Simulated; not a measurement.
**LiC: the cell at several levels of theory**

An exercise on one series of results from a longer session: the logs are not shown, and one member is left open.

Code: an electronic-structure code. PAW datasets, plane waves, zero pressure. The values are computed, spin-unpolarised, and not measurements.

## The cell

It is orthorhombic, Immm (No. 71); conventional cell a = 3.592 Å, b = 4.802 Å, c = 5.331 Å, 11.49 Å³ an atom. Around Li lie 6 C at 2.19–2.36 Å; around C lie 1 C at 1.25 Å.

Structure file:

```
CELL_PARAMETERS angstrom
-1.79576 2.40099 2.66538
1.79576 -2.40099 2.66538
1.79576 2.40099 -2.66538
ATOMIC_POSITIONS crystal
Li 0.73931 0.23931 0.50000
Li 0.26069 0.76069 0.50000
C 0.86974 0.00000 0.86974
C 0.13026 0.00000 0.13026
```

The first run:

File input.yaml:

```yaml
crystal:
  lattice:
    - [-1.7957648887, 2.4009908854, 2.6653780555]
    - [1.7957648887, -2.4009908854, 2.6653780555]
    - [1.7957648887, 2.4009908854, -2.6653780555]
  atoms:
    - { symbol: Li, position: [0.73930556, 0.23930556, 0.5] }
    - { symbol: Li, position: [0.26069444, 0.76069444, 0.5] }
    - { symbol: C, position: [0.86974406, 0.0, 0.86974406] }
    - { symbol: C, position: [0.13025594, 0.0, 0.13025594] }
kpoints:
  mp_grid: { grid: [8, 8, 8] }
hamiltonian:
  xc: pbe
scf:
  occupations: { method: fermi_dirac, width: 0.02 }
relax:
  f_tol: 0.005
  cell: {}
```

The run is started by

```sh
$ dft run input.yaml --threads 2 --pin off --max-ram 20275MiB --backend cpu --events-out ev --progress --plain --runs-dir out
```

Among the steps run: PBE: cell and atoms; r2SCAN: cell and atoms; PBEsol: cell and atoms; LDA: cell and atoms; HSE06: cell and atoms.

One table of the session follows, with a row left open; its other results are not shown here.

| level | a (Å) | b (Å) | c (Å) | volume (Å³/atom) |
| --- | --- | --- | --- | --- |
| PBE | 3.628 | 4.830 | 5.369 | 11.762 |
| r2SCAN | 3.611 | 4.822 | 5.358 | 11.661 |
| PBEsol | 3.573 | 4.805 | 5.305 | 11.384 |
| LDA | 3.502 | 4.741 | 5.192 | 10.776 |
| HSE06 | ? | ? | ? | ? |

Q: Estimate the row for HSE06 from the others.

As computed: a (Å): 3.612; b (Å): 4.807; c (Å): 5.344; volume (Å³/atom): 11.596. In the column «a (Å)» it lies between r2SCAN (3.611) and PBE (3.628).

The first relaxation changed the volume by +2.3 % from the start. The volume runs from LDA (least) to PBE (most), a spread of 9.1 %, or 3.0 % in length if all axes shared it alike. The meshes differ: PBE 8×8×8, r2SCAN 8×8×8, PBEsol 8×8×8, LDA 8×8×8, HSE06 6×6×6.

Wall time of the runs with 4 atoms in the input: PBE relaxation, 5.7 s on 2 threads; PBEsol relaxation, 6 s on 2 threads; LDA relaxation, 6.3 s on 2 threads; r2SCAN relaxation, 9.5 s on 2 threads; HSE06 relaxation, 1.9 min on one NVIDIA H100 GPU, with 2 threads. They ran on 2 threads of AMD EPYC 7R13 (Zen 3), plus one NVIDIA H100 GPU for one of the runs. This isn't a like-for-like benchmark. The hosts were shared, so the times are rough. The program was a development build.
